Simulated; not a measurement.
# AgI: frozen-core PAW against all-electron methods

```xyz
4
Lattice="4.5800 0.0000 0.0000 0.0000 4.5800 0.0000 0.0000 0.0000 6.0000" Properties=species:S:1:pos:R:3 pbc="T T T"
Ag    0.0000    0.0000    0.0000
Ag    2.2900    2.2900    0.0000
I     2.2900    0.0000    1.8000
I     0.0000    2.2900    4.2000
```

Atoms are numbered in the order listed.

The cell is COD entry 1509387, as deposited and not checked against the literature; nothing was relaxed.

Spin–orbit coupling is left out, though it moves levels of the heavy atoms by tenths of an eV or more.

Levels of theory: DFT, PBE, PAW with the program's default frozen-core files, scalar-relativistic; DFT, PBE, all-electron PAW with datasets made for the crystal, scalar-relativistic; DFT, PBE, all-electron LAPW, scalar-relativistic.

For PAW: a Γ-centred 5×5×4 k mesh, Fermi–Dirac smearing of 0.01 eV, cutoff 420 eV, no spin polarisation. The crystal-made all-electron datasets (AE datasets) take a cutoff of 240 eV at this cell. LAPW targets a basis error of 1 meV/atom. The runs share mesh, smearing and spin set-up. Plane-wave (PAW) pressures include the program's estimate of the Pulay term.

Stress and pressure are positive in compression.

Levels count from the top of the valence band.

| quantity | PAW | AE datasets | LAPW |
| --- | --- | --- | --- |
| pressure (GPa) | 0.64 | 0.65 | 0.65 |
| stress xx (GPa) | 0.50 | 0.51 | 0.51 |
| stress zz (GPa) | 0.94 | 0.94 | 0.94 |
| force on I3, z (eV/Å) | -0.176 | -0.175 | -0.175 |
| band gap (eV) | 1.305 | 1.306 | 1.306 |
| highest filled level at A (eV) | -1.619 | -1.619 | -1.619 |
| lowest empty level at A (eV) | 4.547 | 4.548 | 4.548 |
| highest filled level at X (eV) | -0.769 | -0.769 | -0.769 |
| lowest empty level at X (eV) | 3.654 | 3.656 | 3.655 |

PAW's pressure differs from the LAPW value by about 0.01 GPa or less. Datasets made for the crystal and LAPW share parts of one code, so their agreement isn't an independent check.

Run times: 3 timed runs behind this (inputs of 4 atoms) took 18 to 39 s of wall time each, on one thread of Intel Xeon 6975P-C (Granite Rapids). Launch command: `dft run input.yaml --threads 1 --pin off --max-ram 4096MiB --backend cpu --events-out ev --progress --plain --runs-dir out`. The hosts were shared, so the times are rough. The program was a development build.
